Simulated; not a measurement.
## What DFT gives for SrCu$_{4}$As$_{2}$

```
Sr As Cu
1.0
     2.10247    3.64159    0.00000
    -2.10247    3.64159    0.00000
     0.00000   -2.42772    7.82095
Sr As Cu
1 2 4
Cartesian
  0.0000 0.0000 0.0000
  0.0000 0.0000 5.8047
  0.0000 4.8554 2.0162
  0.0000 0.0000 3.3646
  0.0000 4.8554 4.4564
  0.0000 2.4277 2.4675
  0.0000 2.4277 5.3534
```

Method: PBE, no spin polarisation; PAW, plane waves to 420 eV, 8×8×8 Γ-centred mesh, fermi-dirac occupations (width 0.1 eV), atoms fixed.

Task: Is the cell too large or too small?

Result: The pressure is 0.7 GPa (compression positive), so with the atoms held at these fractions the cell would first expand. The principal stresses 0.2, 0.2, 1.8 GPa differ, so its shape would change too.

Task: Metal or insulator?

Result: It is a metal, with about 1.3 states/eV a cell as the mean within 0.25 eV of the Fermi level.

Task: Which element gives electrons and which takes them?

Result: Bader charges in e: Sr +1.32, Cu +0.01 to +0.14, As -0.81. In the mean Sr gives up most and As takes most.

Task: What do density and ELF say about some of the short contacts?

Result: As–Cu at 2.44 Å: least valence density 0.40 e/Å³ and ELF 0.35 there. Cu–Cu at 2.59 Å: least valence density 0.25 e/Å³ and ELF 0.21 there. Sr–As at 3.16 Å: least valence density 0.13 e/Å³ and ELF 0.11 there. These are pseudo-fields; inside the PAW spheres they differ from the all-electron ones.

Origin: a database entry at a rescaled volume.

Timing: the run behind this (7 atoms in its input) took 2 min on one thread (processor not recorded). The program was a development build.
